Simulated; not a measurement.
A relaxation computed with an electronic-structure code, from input to last step.

```yaml
crystal:
  lattice:
    - [10.8, 0.0, 0.0]
    - [0.0, 12.5, 0.0]
    - [0.0, 0.0, 7.751275885]
  atoms:
    - { symbol: Ta, position: [0.5845830207, 0.5, 0.0] }
    - { symbol: C, position: [0.4154169793, 0.5, 0.8333333333] }
    - { symbol: Ta, position: [0.4154169793, 0.5, 0.3333333333] }
    - { symbol: C, position: [0.5845830207, 0.5, 0.5] }
    - { symbol: Ta, position: [0.5, 0.6265778052, 0.6666666667] }
    - { symbol: C, position: [0.5, 0.3734221948, 0.1666666667] }
    - { symbol: Ta, position: [0.5, 0.3734221948, 0.6666666667] }
    - { symbol: C, position: [0.5, 0.6265778052, 0.1666666667] }
basis:
  ecutwfc: 420
kpoints:
  mp_grid: { grid: [1, 1, 7] }
hamiltonian:
  xc: pbe
scf:
  occupations: { method: gaussian, width: 0.05 }
output:
  forces: true
  stress: true
  eigenvalues: true
  populations: true
  write_density: true
  write_potential: true
  elf: true
  volumetric_format: npy
relax:
  adjacent_minimum: "off"
  f_tol: 0.02
  max_steps: 45
  cell: { fix: [a, b, alpha, beta, gamma], stress_tol: 0.03 }
```

```bash
dft run input.yaml --threads 4 --pin off --max-ram 11264MiB --backend cpu --events-out ev --progress --plain --runs-dir out
```

The calculation used DFT PBE, scalar-relativistic, plane waves, PAW.

Of 10 frames 10 are shown, positions in Å and forces in eV/Å; the SCF threshold varies from step to step. Steps run on the plane waves of an earlier cell, with a Pulay correction in the pressure. The basis is chosen afresh for the last frame, the zero of the energies, and at times for earlier ones too; energy and pressure step there, also at an unchanged geometry.

```xyz
8
Lattice="10.8000 0.0000 0.0000 0.0000 12.5000 0.0000 0.0000 0.0000 7.7513" Properties=species:S:1:pos:R:3:forces:R:3 pbc="T T T" step=1 free_energy_over_end_meV_per_atom=755.69 pressure_GPa=-4.03
Ta    6.3135    6.2500    0.0000   -5.3152    0.0000    2.8949
C     4.4865    6.2500    6.4594    3.6012    0.0000   -3.4054
Ta    4.4865    6.2500    2.5838    5.3152    0.0000   -2.8949
C     6.3135    6.2500    3.8756   -3.6012    0.0000    3.4054
Ta    5.4000    7.8322    5.1675    0.0000   -6.4238    0.0000
C     5.4000    4.6678    1.2919    0.0000    4.5724    0.0000
Ta    5.4000    4.6678    5.1675    0.0000    6.4238    0.0000
C     5.4000    7.8322    1.2919    0.0000   -4.5724    0.0000
8
Lattice="10.8000 0.0000 0.0000 0.0000 12.5000 0.0000 0.0000 0.0000 7.6882" Properties=species:S:1:pos:R:3:forces:R:3 pbc="T T T" step=2 free_energy_over_end_meV_per_atom=92.81 pressure_GPa=-1.38
Ta    6.1537    6.2500    0.0736   -1.7076    0.0000    1.2637
C     4.5616    6.2500    6.3179    1.4459    0.0000   -2.1080
Ta    4.6463    6.2500    2.4892    1.7076    0.0000   -1.2637
C     6.2384    6.2500    3.9330   -1.4459    0.0000    2.1080
Ta    5.4000    7.6374    5.1255    0.0000   -1.1260    0.0000
C     5.4000    4.7908    1.2814    0.0000    2.5558    0.0000
Ta    5.4000    4.8626    5.1255    0.0000    1.1260    0.0000
C     5.4000    7.7092    1.2814    0.0000   -2.5558    0.0000
8
Lattice="10.8000 0.0000 0.0000 0.0000 12.5000 0.0000 0.0000 0.0000 7.6276" Properties=species:S:1:pos:R:3:forces:R:3 pbc="T T T" step=3 free_energy_over_end_meV_per_atom=74.90 pressure_GPa=1.42
Ta    6.0903    6.2500    0.0824    1.2709    0.0000   -2.5506
C     4.6519    6.2500    6.0983   -1.8501    0.0000    2.3911
Ta    4.7097    6.2500    2.4602   -1.2709    0.0000    2.5506
C     6.1481    6.2500    4.0718    1.8501    0.0000   -2.3911
Ta    5.4000    7.6380    5.0851    0.0000    2.1307    0.0000
C     5.4000    4.9711    1.2713    0.0000   -2.8218    0.0000
Ta    5.4000    4.8620    5.0851    0.0000   -2.1307    0.0000
C     5.4000    7.5289    1.2713    0.0000    2.8218    0.0000
8
Lattice="10.8000 0.0000 0.0000 0.0000 12.5000 0.0000 0.0000 0.0000 7.5864" Properties=species:S:1:pos:R:3:forces:R:3 pbc="T T T" step=4 free_energy_over_end_meV_per_atom=5.38 pressure_GPa=-0.24
Ta    6.0486    6.2500    0.0028   -0.2844    0.0000    0.5970
C     4.5392    6.2500    6.0996    0.1180    0.0000   -0.4533
Ta    4.7514    6.2500    2.5260    0.2844    0.0000   -0.5970
C     6.2608    6.2500    4.0156   -0.1180    0.0000    0.4533
Ta    5.4000    7.6706    5.0576    0.0000   -0.7723    0.0000
C     5.4000    4.8843    1.2644    0.0000    0.4756    0.0000
Ta    5.4000    4.8294    5.0576    0.0000    0.7723    0.0000
C     5.4000    7.6157    1.2644    0.0000   -0.4756    0.0000
8
Lattice="10.8000 0.0000 0.0000 0.0000 12.5000 0.0000 0.0000 0.0000 7.6386" Properties=species:S:1:pos:R:3:forces:R:3 pbc="T T T" step=5 free_energy_over_end_meV_per_atom=1.40 pressure_GPa=0.00
Ta    6.0389    6.2500    0.0185   -0.0499    0.0000    0.0623
C     4.5342    6.2500    6.1397    0.0430    0.0000   -0.2594
Ta    4.7611    6.2500    2.5277    0.0499    0.0000   -0.0623
C     6.2658    6.2500    4.0451   -0.0430    0.0000    0.2594
Ta    5.4000    7.6442    5.0924    0.0000    0.1883    0.0000
C     5.4000    4.8927    1.2731    0.0000    0.1307    0.0000
Ta    5.4000    4.8558    5.0924    0.0000   -0.1883    0.0000
C     5.4000    7.6073    1.2731    0.0000   -0.1307    0.0000
8
Lattice="10.8000 0.0000 0.0000 0.0000 12.5000 0.0000 0.0000 0.0000 7.6370" Properties=species:S:1:pos:R:3:forces:R:3 pbc="T T T" step=6 free_energy_over_end_meV_per_atom=0.33 pressure_GPa=-0.01
Ta    6.0257    6.2500    0.0120   -0.0850    0.0000   -0.1349
C     4.5108    6.2500    6.1077    0.0824    0.0000    0.0111
Ta    4.7743    6.2500    2.5336    0.0850    0.0000    0.1349
C     6.2892    6.2500    4.0750   -0.0824    0.0000   -0.0111
Ta    5.4000    7.6495    5.0913    0.0000    0.0249    0.0000
C     5.4000    4.8974    1.2728    0.0000    0.0050    0.0000
Ta    5.4000    4.8505    5.0913    0.0000   -0.0249    0.0000
C     5.4000    7.6026    1.2728    0.0000   -0.0050    0.0000
8
Lattice="10.8000 0.0000 0.0000 0.0000 12.5000 0.0000 0.0000 0.0000 7.6457" Properties=species:S:1:pos:R:3:forces:R:3 pbc="T T T" step=7 free_energy_over_end_meV_per_atom=-0.02 pressure_GPa=0.01
Ta    6.0107    6.2500    0.0032   -0.0407    0.0000   -0.0076
C     4.5072    6.2500    6.1095    0.0393    0.0000   -0.0120
Ta    4.7893    6.2500    2.5454    0.0407    0.0000    0.0076
C     6.2928    6.2500    4.0848   -0.0393    0.0000    0.0120
Ta    5.4000    7.6510    5.0971    0.0000    0.0434    0.0000
C     5.4000    4.8983    1.2743    0.0000    0.0124    0.0000
Ta    5.4000    4.8490    5.0971    0.0000   -0.0434    0.0000
C     5.4000    7.6017    1.2743    0.0000   -0.0124    0.0000
8
Lattice="10.8000 0.0000 0.0000 0.0000 12.5000 0.0000 0.0000 0.0000 7.6851" Properties=species:S:1:pos:R:3:forces:R:3 pbc="T T T" step=8 free_energy_over_end_meV_per_atom=-0.15 pressure_GPa=0.01
Ta    5.9910    6.2500   -0.0015   -0.0047    0.0000    0.0364
C     4.5078    6.2500    6.1346   -0.0004    0.0000   -0.0018
Ta    4.8090    6.2500    2.5633    0.0047    0.0000   -0.0364
C     6.2922    6.2500    4.1123    0.0004    0.0000    0.0018
Ta    5.4000    7.6535    5.1234    0.0000    0.0276    0.0000
C     5.4000    4.8999    1.2809    0.0000    0.0053    0.0000
Ta    5.4000    4.8465    5.1234    0.0000   -0.0276    0.0000
C     5.4000    7.6001    1.2809    0.0000   -0.0053    0.0000
8
Lattice="10.8000 0.0000 0.0000 0.0000 12.5000 0.0000 0.0000 0.0000 7.6919" Properties=species:S:1:pos:R:3:forces:R:3 pbc="T T T" step=9 free_energy_over_end_meV_per_atom=-0.15 pressure_GPa=0.00
Ta    5.9905    6.2500    0.0002    0.0004    0.0000   -0.0003
C     4.5102    6.2500    6.1408    0.0003    0.0000   -0.0001
Ta    4.8095    6.2500    2.5638   -0.0004    0.0000    0.0003
C     6.2898    6.2500    4.1150   -0.0003    0.0000    0.0001
Ta    5.4000    7.6542    5.1279    0.0000    0.0017    0.0000
C     5.4000    4.8998    1.2820    0.0000    0.0007    0.0000
Ta    5.4000    4.8458    5.1279    0.0000   -0.0017    0.0000
C     5.4000    7.6002    1.2820    0.0000   -0.0007    0.0000
8
Lattice="10.8000 0.0000 0.0000 0.0000 12.5000 0.0000 0.0000 0.0000 7.6919" Properties=species:S:1:pos:R:3:forces:R:3 pbc="T T T" step=10 free_energy_over_end_meV_per_atom=0.00 pressure_GPa=0.00
Ta    5.9905    6.2500    0.0002    0.0006    0.0000   -0.0003
C     4.5102    6.2500    6.1408    0.0003    0.0000   -0.0001
Ta    4.8095    6.2500    2.5638   -0.0006    0.0000    0.0003
C     6.2898    6.2500    4.1150   -0.0003    0.0000    0.0001
Ta    5.4000    7.6542    5.1279    0.0000    0.0016    0.0000
C     5.4000    4.8998    1.2820    0.0000    0.0007    0.0000
Ta    5.4000    4.8458    5.1279    0.0000   -0.0016    0.0000
C     5.4000    7.6002    1.2820    0.0000   -0.0007    0.0000
```

Time: 38 s on 4 threads of Arm Neoverse V2, with other jobs on the host, peak memory 1.3 GiB.

Spin–orbit coupling is left out, which can shift energies with elements as heavy as these.